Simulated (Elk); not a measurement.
The system is PbF2 (Fluorocronite).

```xyz
3
Lattice="0.0000 2.9637 2.9637 2.9637 0.0000 2.9637 2.9637 2.9637 0.0000" Properties=species:S:1:pos:R:3 pbc="T T T"
Pb    0.0000    0.0000    0.0000
F     4.4455    4.4455    4.4455
F     1.4818    1.4818    1.4818
```

Base run:

```yaml
Program: Elk 11.2.3 (patched build)
Functional: PBEsol
Potentials_or_basis: APW+lo
rgkmax: 8
k_mesh: 8 × 8 × 8
Occupations: fermi-dirac, width 0.05 eV
Spin: no spin polarisation
```

Its results: band gap on the k mesh 4.31 eV, indirect (least direct gap 4.46 eV).

**Question.** The run is repeated on the same cell with these changes: functional from PBEsol to LDA. What comes out?

**Answer.** Band gap on the k mesh 4.26 eV, indirect (least direct gap 4.42 eV).

Caveats: spin-orbit coupling is left out, which as a rule narrows the gap of such compounds by several tenths of an eV.

Not every run made on this cell is shown here.

Wall times with 3 atoms in the input: LDA band structure, 9.2 s; PBEsol band structure, 9.8 s. They ran on 8 threads of AMD EPYC 7R13 (Zen 3). Launch command: `OMP_NUM_THREADS=8 elk`. Each time covers all that its run computed. The hosts were shared with other jobs, which can slow a run.
